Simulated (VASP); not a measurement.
TiAu: electric field gradients with PBEsol

Crystal: TiAu.

```xyz
2
Lattice="3.2234 0.0000 0.0000 0.0000 3.2234 0.0000 0.0000 0.0000 3.2234" Properties=species:S:1:pos:R:3 pbc="T T T"
Ti    1.6117    1.6117    1.6117
Au    0.0000    0.0000    0.0000
```

Measurements of this composition are mostly on another form, of space group No. 51.

The cell isn't the ideal one: volume scaled by 0.95, crystal datasets.

```json
{"Program": "VASP 6.6.1", "Task": "electric field gradients", "Functional": "PBEsol", "Potentials or basis": "VASP PAW PBE potentials, release 64 (Ti_sv, Au)", "Cutoff": "520 eV", "k mesh": "10 × 10 × 10", "Occupations": "fermi-dirac, width 0.03 eV", "Spin": "collinear spin, typed start", "Starting moments": "[1.0, 0.0] μB", "Dipole correction": "no", "Further INCAR settings": "ALGO = Fast; EDIFF = 1e-08; NBANDS = 22"}
```

The pressure is -0.7 GPa. The band gap on the k mesh is none (metal or under the smearing width) and the net moment is 0.42 μB per cell. The site moments are Ti +0.31; Au +0.03 μB and the valence electrons inside the program's atomic spheres are Ti 10.14; Au 9.82.

Levels at points of the mesh, in eV from the Fermi level:
Spin up:
| k point | band 8 | band 9 | band 10 | band 11 | band 12 | band 13 | band 14 | band 15 | band 16 | band 17 |
| --- | --- | --- | --- | --- | --- | --- | --- | --- | --- | --- |
| (0.00, 0.00, 0.00) | -4.43 | -4.43 | -4.43 | 0.12 | 0.12 | 1.94 | 1.94 | 1.94 | 6.78 | 6.78 |
| (0.50, 0.00, 0.00) | -4.83 | -4.12 | -4.06 | -2.41 | -1.03 | 0.16 | 0.16 | 1.38 | 2.50 | 13.15 |
| (0.50, 0.50, 0.00) | -5.29 | -3.36 | -2.10 | -0.40 | -0.40 | 0.56 | 1.94 | 1.94 | 2.02 | 5.12 |
| (0.50, 0.50, 0.50) | -3.31 | -3.31 | -2.05 | -2.05 | -2.05 | 2.07 | 2.07 | 2.45 | 7.66 | 7.66 |
Spin down:
| k point | band 9 | band 10 | band 11 | band 12 | band 13 | band 14 | band 15 | band 16 |
| --- | --- | --- | --- | --- | --- | --- | --- | --- |
| (0.00, 0.00, 0.00) | -4.41 | -4.41 | 0.50 | 0.50 | 2.13 | 2.13 | 2.13 | 6.87 |
| (0.50, 0.00, 0.00) | -4.11 | -3.88 | -2.37 | -0.62 | 0.34 | 0.34 | 1.58 | 2.89 |
| (0.50, 0.50, 0.00) | -3.32 | -2.03 | -0.28 | -0.28 | 0.94 | 2.12 | 2.12 | 2.45 |
| (0.50, 0.50, 0.50) | -3.28 | -1.91 | -1.91 | -1.91 | 2.46 | 2.51 | 2.51 | 7.77 |

Electric field gradients, principal values (V/Å²):
```csv
atom,Vxx,Vyy,Vzz
1 Ti,0.000,0.000,0.000
2 Au,0.000,0.000,0.000
```

It took 32 s on 1 thread of Intel(R) Xeon(R) 6975P-C (Granite Rapids), on a shared host, peak memory 0.19 GiB.

Caveat: the PAW data sets were made with another functional, which shifts forces and pressure a little. Spin-orbit coupling is left out, which matters for the levels of Au.
